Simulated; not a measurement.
# TiO: further runs on the relaxed cell

One table from this session's results is given with a row withheld; the runs are named, their logs left out.

Method: DFT PBEsol, scalar-relativistic, plane waves, PAW.

2 further runs of the same task are left out: 2 set aside as unsound or not needed.

**The starting structure**

It takes space group C2/m (No. 12, monoclinic). The conventional cell has a = 9.208 Å, b = 4.123 Å, c = 5.760 Å, α = 90.00°, β = 107.36°, γ = 90.00°. Around Ti (site symmetry 2/m) lie 4 O at 2.03 to 2.08 Å. Ti (site symmetry m) is surrounded by 5 O at 2.04 to 2.08 Å. Ti (site symmetry m) is surrounded by 5 O at 1.97 to 2.13 Å. Around O (site symmetry m) lie 5 Ti at 2.03 to 2.13 Å. Around O (site symmetry m) lie 5 Ti at 2.06 to 2.09 Å. Around O (site symmetry 2/m) lie 4 Ti at 1.97 to 2.04 Å.

Coordinates:

```cif
data_structure
_symmetry_space_group_name_H-M 'P 1'
_symmetry_Int_Tables_number 1
_cell_length_a 5.0444
_cell_length_b 5.0444
_cell_length_c 5.7597
_cell_angle_alpha 105.800
_cell_angle_beta 105.800
_cell_angle_gamma 48.242
_cell_volume 104.35
loop_
_atom_site_label
_atom_site_type_symbol
_atom_site_fract_x
_atom_site_fract_y
_atom_site_fract_z
_atom_site_occupancy
Ti1 Ti 0.00000 0.00000 0.50000 1
Ti2 Ti 0.33530 0.33530 0.16986 1
Ti3 Ti 0.66470 0.66470 0.83014 1
Ti4 Ti 0.34799 0.34799 0.67594 1
Ti5 Ti 0.65201 0.65201 0.32406 1
O1 O 0.16934 0.16934 0.34170 1
O2 O 0.83066 0.83066 0.65830 1
O3 O 0.16960 0.16960 0.83196 1
O4 O 0.83040 0.83040 0.16804 1
O5 O 0.50000 0.50000 0.00000 1
```

This cell was relaxed beforehand with the same method: volume 10.43 Å³/atom, gap on the mesh none (metal).

Set-up of the first run:

Input file input.yaml:

```yaml
crystal:
  lattice:
    - [4.5574105539, -2.0406394834, 0.0084154553]
    - [4.5574105539, 2.0406394834, 0.0084154553]
    - [-1.7109582136, 0.0, 5.4387046231]
  atoms:
    - { symbol: Ti, position: [0.0, 0.0, 0.5] }
    - { symbol: Ti, position: [0.3353004775, 0.3353004775, 0.1698588781] }
    - { symbol: Ti, position: [0.6646995225, 0.6646995225, 0.8301411219] }
    - { symbol: Ti, position: [0.3479915534, 0.3479915534, 0.6759359034] }
    - { symbol: Ti, position: [0.6520084466, 0.6520084466, 0.3240640966] }
    - { symbol: O, position: [0.1693445541, 0.1693445541, 0.3417045502] }
    - { symbol: O, position: [0.8306554459, 0.8306554459, 0.6582954498] }
    - { symbol: O, position: [0.1695968377, 0.1695968377, 0.8319586122] }
    - { symbol: O, position: [0.8304031623, 0.8304031623, 0.1680413878] }
    - { symbol: O, position: [0.5, 0.5, 0.0] }
basis:
  ecutwfc: 420
kpoints:
  mp_grid: { grid: [10, 10, 8] }
hamiltonian:
  xc: pbesol
scf:
  occupations: { method: gaussian, width: 0.1 }
output:
  forces: true
  stress: true
  eigenvalues: true
relax:
  adjacent_minimum: "off"
  f_tol: 0.01
  max_steps: 30
  cell: { stress_tol: 0.1, fix: [volume] }
```

Command:

```bash
dft run input.yaml --threads 2 --pin off --max-ram 5120MiB --backend cpu --events-out ev --progress --plain --runs-dir out
```

Among the steps run: Point at V/V0 = 0.97; Point at V/V0 = 1.03; Volume × 0.94; The cell scaled to 1.06 of its volume; The cell scaled to 0.91 of its volume.

One of the session's tables, all rows but one given; the rest of the session is left out.

It belongs to the step «Equation of state». 

| volume (Å³/atom) | energy above the lowest point (meV/atom) | pressure (GPa) |
| --- | --- | --- |
| 9.496 | 65.0 | 23.90 |
| 9.809 | 27.4 | 14.73 |
| 10.122 | 6.5 | 6.83 |
| 10.435 | 0.0 | 0.00 |
| 10.748 | ? | ? |
| 11.061 | 22.5 | -10.96 |

**Question.** Estimate the row for volume (Å³/atom) = 10.748.

Worked estimate for «energy above the lowest point (meV/atom)». A straight line through the neighbours (10.435, 0.0) and (11.061, 22.5) gives 0.0 + (22.5 − 0.0) × (10.748 − 10.435) / (11.061 − 10.435) = 11.2; a parabola fitted to 3 rows on both sides gives 5.3.

The run gave: energy above the lowest point (meV/atom): 5.9; pressure (GPa): -5.89. In «energy above the lowest point (meV/atom)» the line misses by +5.3 and the parabola by -0.6.

Caveats from the session: Spin polarisation is off in the runs that give these values; a magnetic solution could lie lower.

Wall-clock times with 10 atoms in the input, where recorded: PBEsol fixed-volume relaxation (5 runs), 2.9 to 3.9 min each; PBEsol cell relaxation, 3.6 min. They ran on 2 threads of Arm Neoverse V2. The times give a sense of scale, and aren't a controlled comparison. The hosts were shared, and the program was a development build.
